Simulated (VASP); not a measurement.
# Fe2Ge (P6/mmm) in VASP: equation of state

How stiff is Fe2Ge in PBE, and what volume does it want? The cell is scaled to several volumes.

Everything below comes from runs of VASP 6.6.1. Logs are shortened: lines on timing, memory, paths and dates and some standing lists are left out, and cuts for length are marked.

## 1. The crystal as given

Symmetry: P6/mmm, No. 191, hexagonal system. The conventional cell has a = 4.164 Å, b = 4.164 Å, c = 2.626 Å, α = 90.00°, β = 90.00°, γ = 120.00°. Ge (site symmetry 6/mmm) has 2 Ge at 2.63 Å and 12 Fe at 2.74 Å as nearest neighbours. Around Fe (site symmetry -6m2) lie 5 Fe at 2.40 to 2.63 Å and 6 Ge at 2.74 Å.

The cell comes from a database or a generator and needn't be the stable form of this composition.

## 2. Equation of state, PBE, collinear spin, ferromagnetic start, 12.36 Å³/atom (volume scaled by 0.94)

Contents of INCAR:

```
ALGO     = Normal         # electronic algorithm
EDIFF    = 1E-7           # SCF threshold, eV
ENCUT    = 520            # plane-wave cutoff, eV
GGA      = PE             # functional
ISIF     = 2              # what is computed and relaxed
ISMEAR   = -1             # smearing method
ISPIN    = 2              # spin polarisation
LASPH    = T              # aspherical terms in the spheres
LCHARG   = F              # write CHGCAR
LMAXMIX  = 4              # l up to which the mixer works
LORBIT   = 11             # projections on sites
LREAL    = F              # projectors in reciprocal space
LWAVE    = F              # write WAVECAR
MAGMOM   = 0 3 3          # initial moments
NBANDS   = 26             # bands
NELM     = 120            # most SCF steps
PREC     = Accurate       # precision mode
SIGMA    = 0.05           # smearing width, eV
```

Contents of KPOINTS:

```
k-points
0
Gamma
  7 7 10
```

Contents of POSCAR:

```
Fe2Ge
1.0
    4.0786381062      0.0000000000      0.0000000000
   -2.0393190531      3.5322042128      0.0000000000
    0.0000000000      0.0000000000      2.5728496086
Ge Fe
1 2
Direct
    0.0000000000      0.0000000000      0.0000000000
    0.3333333333      0.6666666667      0.5000000000
    0.6666666667      0.3333333333      0.5000000000
```

Potentials or basis: VASP PAW PBE potentials, release 64 (Ge_d, Fe).

Started as:

```console
> cat potpaw_PBE.64/Ge_d/POTCAR potpaw_PBE.64/Fe/POTCAR > POTCAR
> mpirun -np 1 vasp_std > vasp.out
```

OUTCAR:

```text
EDIFF = 1E-7
   ENCUT = 520
   GGA = PE
   ISIF = 2
   ISMEAR = -1
   ISPIN = 2
   LASPH = T
   LORBIT = 11
   LREAL = F
   NELM = 120
   PREC = Accurate

 Found     48 irreducible k-points:

 Following reciprocal coordinates:
            Coordinates               Weight
  0.000000  0.000000  0.000000      1.000000
  0.142857  0.000000  0.000000      6.000000
  0.285714  0.000000  0.000000      6.000000
  0.428571  0.000000  0.000000      6.000000
  0.142857  0.142857  0.000000      6.000000
  0.285714  0.142857  0.000000     12.000000
   k-points           NKPTS =     48   k-points in BZ     NKDIM =     48   number of bands    NBANDS=     26
   number of dos      NEDOS =    301   number of ions     NIONS =      3
   total plane-waves  NPLWV =  18000
   dimension x,y,z NGX =    30 NGY =   30 NGZ =   20
   dimension x,y,z NGXF=    60 NGYF=   60 NGZF=   40
   ions per type =               1   2
   NGX,Y,Z   is equivalent  to a cutoff of  12.23, 12.23, 12.92 a.u.
   NGXF,Y,Z  is equivalent  to a cutoff of  24.46, 24.46, 25.85 a.u.
 SYSTEM =  unknown system
   PREC   = accura    normal or accurate (medium, high low for compatibility)
   ISTART =      0    job   : 0-new  1-cont  2-samecut
   ICHARG =      2    charge: 1-file 2-atom 10-const
   ISPIN  =      2    spin polarized calculation?
   LNONCOLLINEAR =      F non collinear calculations
   LSORBIT =      F    spin-orbit coupling
   LASPH  =      T    aspherical Exc in radial PAW
   ENCUT  =  520.0 eV  38.22 Ry    6.18 a.u.   7.58  7.58  4.78*2*pi/ulx,y,z
   NELM   =    120;   NELMIN=  2; NELMDL= -5     # of ELM steps
   EDIFF  = 0.1E-06   stopping-criterion for ELM
   LREAL  =      F    real-space projection
   EDIFFG = 0.1E-05   stopping-criterion for IOM
   NSW    =      0    number of steps for IOM
   IBRION =     -1    ionic relax: 0-MD 1-quasi-New 2-CG
   NFREE  =      0    steps in history (QN), initial steepest desc. (CG)
   ISIF   =      2    stress and relaxation
   ISYM   =      2    0-nonsym 1-usesym 2-fastsym
   POTIM  = 0.5000    time-step for ionic-motion
   TEBEG  =    0.0;   TEEND  =   0.0 temperature during run
   PSTRESS=    0.0 pullay stress
   NELECT =      30.0000    total number of electrons
   NUPDOWN=      -1.0000    fix difference up-down
   EMIN   =  10.00;   EMAX   =-10.00  energy-range for DOS
   EFERMI =   0.00;   METHOD = LEGACY
   ISMEAR =    -1;   SIGMA  =   0.05  broadening in eV -4-tet -1-fermi 0-gaus
   EFERMI_NEDOS =   21; number of points for ismear=-14 and -15
   IALGO  =     38    algorithm
   IMIX   =      4    mixing-type and parameters
     AMIX     =   0.40;   BMIX     =  1.00
     AMIX_MAG =   1.60;   BMIX_MAG =  1.00
  volume/ion in A,a.u.               =      12.36        83.38
  Fermi-wavevector in a.u.,A,eV,Ry     =   1.525657  2.883073 31.669302  2.327628
  Thomas-Fermi vector in A             =   2.633797
   LORBIT       =     11    0 simple, 1 ext, 2 COOP (PROOUT), +10 PAW based schemes
   GGA     = PE    functional components
   LHFCALC =     F    Hartree Fock is set to
   AEXX    =    0.0000 exact exchange contribution
   IVDW    =     0    specifies the selected vdW correction
   LEPSILON=     F    determine dielectric tensor
   LRPA    =     F    only Hartree local field effects (RPA)
 spin polarized calculation
  energy-cutoff  :      520.00
  volume of cell :       37.07
 maximum number of plane-waves:      1018
   NGX = 15   NGY = 15   NGZ =  9

 number of electron      29.9999996 magnetization       4.6341436

 Free energy of the ion-electron system (eV)
  ---------------------------------------------------
  ext. energy  EPLUGINS =         0.00000000
  ---------------------------------------------------
  free energy    TOTEN  =       -20.30630429 eV

  energy without entropy =      -20.28083928  energy(sigma->0) =      -20.29357178

 E-fermi :   8.0378     XC(G=0): -12.9404

 val. band max:        8.0377035340   @ k =   0.4286   0.1429   0.1000
 cond. band min:       8.0386070544   @ k =   0.2857   0.2857   0.0000
[... 67 lines left out ...]
      2     -17.0496      1.00000
      3     -17.0496      1.00000
      4     -17.0364      1.00000
      5     -17.0364      1.00000
      6      -5.0037      1.00000
[... 18 lines left out ...]
     25      29.3278      0.00000
     26      29.3724      0.00000

 k-point     2 :       0.1429    0.0000    0.0000
  band No.  band energies     occupation
      1     -17.3024      1.00000
      2     -17.0501      1.00000
      3     -17.0487      1.00000
      4     -17.0365      1.00000
      5     -17.0365      1.00000
      6      -4.8085      1.00000
[... 18 lines left out ...]
     25      27.3517      0.00000
     26      28.1082      0.00000

 k-point     3 :       0.2857    0.0000    0.0000
  band No.  band energies     occupation
      1     -17.3014      1.00000
      2     -17.0514      1.00000
      3     -17.0467      1.00000
      4     -17.0367      1.00000
      5     -17.0365      1.00000
      6      -4.2916      1.00000
[... 18 lines left out ...]
     25      24.6275      0.00000
     26      25.6069      0.00000

 k-point     4 :       0.4286    0.0000    0.0000
  band No.  band energies     occupation
      1     -17.3006      1.00000
      2     -17.0524      1.00000
      3     -17.0451      1.00000
      4     -17.0369      1.00000
      5     -17.0366      1.00000
      6      -3.7419      1.00000
[... 18 lines left out ...]
     25      22.9367      0.00000
     26      24.2137      0.00000

 k-point     5 :       0.1429    0.1429    0.0000
  band No.  band energies     occupation
      1     -17.3017      1.00000
      2     -17.0507      1.00000
      3     -17.0476      1.00000
      4     -17.0366      1.00000
      5     -17.0365      1.00000
      6      -4.4508      1.00000
[... 18 lines left out ...]
     25      24.9181      0.00000
     26      26.0448      0.00000

 k-point     6 :       0.2857    0.1429    0.0000
  band No.  band energies     occupation
      1     -17.3008      1.00000
      2     -17.0514      1.00000
      3     -17.0463      1.00000
      4     -17.0368      1.00000
      5     -17.0366      1.00000
      6      -3.8977      1.00000
[... 18 lines left out ...]
     25      22.6451      0.00000
     26      24.9900      0.00000

 [... further k-points ...]

------------------------ aborting loop because EDIFF is reached ----------------------------------------

  FORCE on cell =-STRESS in cart. coord.  units (eV):
  Direction    XX          YY          ZZ          XY          YZ          ZX
  --------------------------------------------------------------------------------------
  -------------------------------------------------------------------------------------
  Total        1.7830221      1.7830221      1.9419335      0.0000000      0.0000000      0.0000000
  in kB       77.0711653     77.0711653     83.9401140      0.0000000      0.0000000      0.0000000
  external PRESSURE =      79.3608148 kB  Pullay stress =       0.0000000 kB

 VOLUME and BASIS-vectors are now :
 -----------------------------------------------------------------------------
  energy-cutoff  :      520.00
  volume of cell :       37.07
      direct lattice vectors                 reciprocal lattice vectors
     4.078638106  0.000000000  0.000000000     0.245179880  0.141554670  0.000000000
    -2.039319053  3.532204213  0.000000000     0.000000000  0.283109339  0.000000000
     0.000000000  0.000000000  2.572849609     0.000000000  0.000000000  0.388674098

 POSITION                                       TOTAL-FORCE (eV/Angst)
 -----------------------------------------------------------------------------------
      0.00000      0.00000      0.00000         0.000000      0.000000      0.000000
     -0.00000      2.35480      1.28642         0.000000     -0.000000      0.000000
      2.03932      1.17740      1.28642        -0.000000      0.000000     -0.000000
 -----------------------------------------------------------------------------------
    total drift:                                0.000000      0.000000      0.000000

  FREE ENERGIE OF THE ION-ELECTRON SYSTEM (eV)
  ---------------------------------------------------
  free  energy   TOTEN  =       -20.3063042886 eV

  energy  without entropy=      -20.2808392795  energy(sigma->0) =      -20.29357178

 total charge

# of ion       s       p       d       tot
------------------------------------------
    1        1.088   1.231  10.108  12.427
    2        0.436   0.474   6.390   7.301
    3        0.436   0.474   6.390   7.301
--------------------------------------------------
tot          1.960   2.180  22.888  27.028

 magnetization (x)

# of ion       s       p       d       tot
------------------------------------------
    1        0.033  -0.045   0.002  -0.010
    2        0.002   0.011   2.271   2.283
    3        0.002   0.011   2.271   2.283
--------------------------------------------------
tot          0.036  -0.024   4.543   4.555
```

Wall time 71 s (1 thread of Intel Xeon 6975P-C (Granite Rapids), shared host); peak memory 0.2 GiB.

What came out:

* Free energy: -20.3063 eV
* Pressure: 7.9 GPa
* Band gap on the k mesh: none (metal or under the smearing width)
* Net moment: 4.63 μB per cell
* Site moments: Ge -0.01; Fe +2.28 μB
* Valence electrons inside the program's atomic spheres: Ge 12.43; Fe 7.30

## 3. Equation of state, PBE, collinear spin, ferromagnetic start, 12.62 Å³/atom (volume scaled by 0.96)

Contents of INCAR:

```
PREC = Accurate ; ENCUT = 520
EDIFF = 1E-7 ; ISMEAR = -1
SIGMA = 0.05 ; LREAL = False
LASPH = True ; NELM = 150
ALGO = Normal ; ISIF = 2
LWAVE = False ; LCHARG = False
ISPIN = 2 ; MAGMOM = 0 3 3
LORBIT = 11 ; LMAXMIX = 4
GGA = PE ; NBANDS = 26
```

Contents of KPOINTS:

```
regular mesh
0
Gamma
  7 7 10
```

Contents of POSCAR:

```
Fe2Ge
1.0
    4.1073618561      0.0000000000      0.0000000000
   -2.0536809280      3.5570797099      0.0000000000
    0.0000000000      0.0000000000      2.5909688648
Ge Fe
1 2
Direct
    0.0000000000      0.0000000000      0.0000000000
    0.3333333333      0.6666666667      0.5000000000
    0.6666666667      0.3333333333      0.5000000000
```

Potentials or basis: VASP PAW PBE potentials, release 64 (Ge_d, Fe).

Started as:

```console
> cat potpaw_PBE.64/Ge_d/POTCAR potpaw_PBE.64/Fe/POTCAR > POTCAR
> mpirun -np 1 vasp_std > vasp.out
```

It took 59 s on 1 thread of Intel Xeon 6975P-C (Granite Rapids), shared host; peak memory 0.19 GiB.

The run converged. Its results:

* Free energy: -20.3395 eV
* Pressure: 5.5 GPa
* Band gap on the k mesh: none (metal or under the smearing width)
* Net moment: 4.84 μB per cell
* Site moments: Ge -0.00; Fe +2.38 μB
* Valence electrons inside the program's atomic spheres: Ge 12.40; Fe 7.26

## 4. Equation of state, PBE, collinear spin, ferromagnetic start, 12.88 Å³/atom (volume scaled by 0.98)

Contents of INCAR:

```
SYSTEM = Fe2Ge
PREC     = Accurate       ! precision mode
ENCUT    = 520            ! plane-wave cutoff, eV
EDIFF    = 1E-7           ! SCF threshold, eV
ISMEAR   = -1             ! smearing method
SIGMA    = 0.05           ! smearing width, eV
LREAL    = .FALSE.        ! projectors in reciprocal space
LASPH    = .TRUE.         ! aspherical terms in the spheres
NELM     = 100            ! most SCF steps
ALGO     = Normal         ! electronic algorithm
ISIF     = 2              ! what is computed and relaxed
LWAVE    = .FALSE.        ! write WAVECAR
LCHARG   = .FALSE.        ! write CHGCAR
ISPIN    = 2              ! spin polarisation
MAGMOM   = 0 3 3          ! initial moments
LORBIT   = 11             ! projections on sites
LMAXMIX  = 4              ! l up to which the mixer works
GGA      = PE             ! functional
NBANDS   = 26             ! bands
```

Contents of KPOINTS:

```
Automatic mesh
0
G
  7 7 10
  0 0 0
```

Contents of POSCAR:

```
Fe2Ge
1.0
    4.1356893847      0.0000000000      0.0000000000
   -2.0678446924      3.5816120693      0.0000000000
    0.0000000000      0.0000000000      2.6088381803
Ge Fe
1 2
Direct
    0.0000000000      0.0000000000      0.0000000000
    0.3333333333      0.6666666667      0.5000000000
    0.6666666667      0.3333333333      0.5000000000
```

Started as:

```console
> cat potpaw_PBE.64/Ge_d/POTCAR potpaw_PBE.64/Fe/POTCAR > POTCAR
> mpirun -np 1 vasp_std > vasp.out
```

Wall time 55 s (1 thread of Intel Xeon 6975P-C (Granite Rapids), shared host); peak memory 0.2 GiB.

It converged, with:

```
Free energy                                           : -20.3601 eV
Pressure                                              : 2.8 GPa
Band gap on the k mesh                                : none (metal or under the smearing width)
Net moment                                            : 4.98 μB per cell
Site moments                                          : Ge +0.00; Fe +2.45 μB
Valence electrons inside the program's atomic spheres : Ge 12.38; Fe 7.21
```

## 5. Equation of state, PBE, collinear spin, ferromagnetic start, 13.41 Å³/atom (volume scaled by 1.02)

Contents of INCAR:

```
PREC = Accurate
ENCUT = 520
EDIFF = 1E-7
ISMEAR = -1
SIGMA = 0.05
LREAL = False
LASPH = True
NELM = 150
ALGO = Normal
ISIF = 2
LWAVE = False
LCHARG = False
ISPIN = 2
MAGMOM = 0 3 3
LORBIT = 11
LMAXMIX = 4
GGA = PE
NBANDS = 26
```

Contents of KPOINTS:

```
regular mesh
0
Gamma
  7 7 10
```

Contents of POSCAR:

```
Fe2Ge
1.0
    4.1912086188      0.0000000000      0.0000000000
   -2.0956043094      3.6296931365      0.0000000000
    0.0000000000      0.0000000000      2.6438603215
Ge Fe
1 2
Direct
    0.0000000000      0.0000000000      0.0000000000
    0.3333333333      0.6666666667      0.5000000000
    0.6666666667      0.3333333333      0.5000000000
```

Started as:

```console
> cat potpaw_PBE.64/Ge_d/POTCAR potpaw_PBE.64/Fe/POTCAR > POTCAR
> mpirun -np 1 vasp_std > vasp.out
```

Wall time 65 s (1 thread of Intel Xeon 6975P-C (Granite Rapids), shared host); peak memory 0.2 GiB.

The run converged. Its results:

```
Free energy                                           : -20.3625 eV
Pressure                                              : -2.2 GPa
Band gap on the k mesh                                : none (metal or under the smearing width)
Net moment                                            : 5.16 μB per cell
Site moments                                          : Ge +0.01; Fe +2.54 μB
Valence electrons inside the program's atomic spheres : Ge 12.34; Fe 7.14
```

## 6. Equation of state, PBE, collinear spin, ferromagnetic start, 13.67 Å³/atom (volume scaled by 1.04)

Contents of INCAR:

```
ALGO = Normal ; EDIFF = 1E-7
ENCUT = 520 ; GGA = PE
ISIF = 2 ; ISMEAR = -1
ISPIN = 2 ; LASPH = True
LCHARG = False ; LMAXMIX = 4
LORBIT = 11 ; LREAL = False
LWAVE = False ; MAGMOM = 0 3 3
NBANDS = 26 ; NELM = 100
PREC = Accurate ; SIGMA = 0.05
```

Contents of KPOINTS:

```
k-points
0
Gamma
  7 7 10
```

Contents of POSCAR:

```
Fe2Ge
1.0
    4.2184250218      0.0000000000      0.0000000000
   -2.1092125109      3.6532632329      0.0000000000
    0.0000000000      0.0000000000      2.6610287267
Ge Fe
1 2
Direct
    0.0000000000      0.0000000000      0.0000000000
    0.3333333333      0.6666666667      0.5000000000
    0.6666666667      0.3333333333      0.5000000000
```

Potentials or basis: VASP PAW PBE potentials, release 64 (Ge_d, Fe).

Started as:

```console
> cat potpaw_PBE.64/Ge_d/POTCAR potpaw_PBE.64/Fe/POTCAR > POTCAR
> mpirun -np 1 vasp_std > vasp.out
```

It took 72 s on 1 thread of Intel Xeon 6975P-C (Granite Rapids), shared host; peak memory 0.21 GiB.

Results (log left out):

- Free energy: -20.3465 eV
- Pressure: -4.4 GPa
- Band gap on the k mesh: none (metal or under the smearing width)
- Net moment: 5.23 μB per cell
- Site moments: Ge +0.01; Fe +2.57 μB
- Valence electrons inside the program's atomic spheres: Ge 12.32; Fe 7.10

## 7. Equation of state, PBE, collinear spin, ferromagnetic start, 13.93 Å³/atom (volume scaled by 1.06)

Contents of INCAR:

```
SYSTEM = Fe2Ge
PREC = Accurate
ENCUT = 520
EDIFF = 1E-7
ISMEAR = -1
SIGMA = 0.05
LREAL = .False.
LASPH = .True.
NELM = 150
ALGO = Normal
ISIF = 2
LWAVE = .False.
LCHARG = .False.
ISPIN = 2
MAGMOM = 0 3 3
LORBIT = 11
LMAXMIX = 4
GGA = PE
NBANDS = 26
```

Contents of KPOINTS:

```
Automatic mesh
0
Gamma
  7 7 10
  0 0 0
```

Contents of POSCAR:

```
Fe2Ge
1.0
    4.2452946954      0.0000000000      0.0000000000
   -2.1226473477      3.6765330528      0.0000000000
    0.0000000000      0.0000000000      2.6779784113
Ge Fe
1 2
Direct
    0.0000000000      0.0000000000      0.0000000000
    0.3333333333      0.6666666667      0.5000000000
    0.6666666667      0.3333333333      0.5000000000
```

Started as:

```console
> cat potpaw_PBE.64/Ge_d/POTCAR potpaw_PBE.64/Fe/POTCAR > POTCAR
> mpirun -np 1 vasp_std > vasp.out
```

It took 57 s on 1 thread of Intel Xeon 6975P-C (Granite Rapids), shared host; peak memory 0.2 GiB.

Results (log left out):

* Free energy: -20.3203 eV
* Pressure: -6.3 GPa
* Band gap on the k mesh: none (metal or under the smearing width)
* Net moment: 5.28 μB per cell
* Site moments: Ge +0.00; Fe +2.60 μB
* Valence electrons inside the program's atomic spheres: Ge 12.30; Fe 7.07

## 8. Equation of state, PBE, collinear spin, ferromagnetic start

Potentials or basis: VASP PAW PBE potentials, release 64 (Ge_d, Fe).

No new run: the results of the series are fitted here.

What came out:

* Equilibrium volume: 13.17 Å³/atom (rough: see the caveat)
* Bulk modulus at fixed shape and positions: 121 GPa (rough)

Energy against volume, from the lowest point:
```
volume (Å³/atom)  energy (meV/atom)
          12.355              20.37
          12.618               9.29
          12.881               2.44
          13.144               0.00
          13.407               1.62
          13.670               6.97
          13.933              15.70
```

Caveat: the fit is doubtful: noisy points or a state that changes with volume; the cell was scaled at fixed shape and fractional positions, which overstates the stiffness of a crystal with free parameters, most of all of layers and chains.
